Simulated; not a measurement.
Pd:

```xyz
1
Lattice="-1.5723 1.5723 1.5723 1.5723 -1.5723 1.5723 1.5723 1.5723 -1.5723" Properties=species:S:1:pos:R:3 pbc="T T T"
Pd    0.0000    0.0000    0.0000
```

This isn't the form of Pd at room conditions, which is fcc.

Program: an electronic-structure code. Alike in all runs: task band structure; potentials or basis all-electron LAPW, scalar-relativistic; no spin polarisation; cell as given; k mesh 12 × 12 × 12; cutoff (eV) 273; smearing fermi-dirac 0.05 eV; basis error allowed 0.001 eV/atom.

Q: Order these runs on this cell by their pressure, lowest first.
A. level r2SCAN
B. level LDA
C. level PBEsol

A: B (-15.3 GPa), C (-10.0 GPa), A (-5.6 GPa).

Not every run made on this cell is shown here.

Timing: 3 timed runs behind this needed 9.1 to 11 s of wall time each, on one thread of Arm Neoverse V1. The hosts were shared, so the times are rough. The program was a development build.
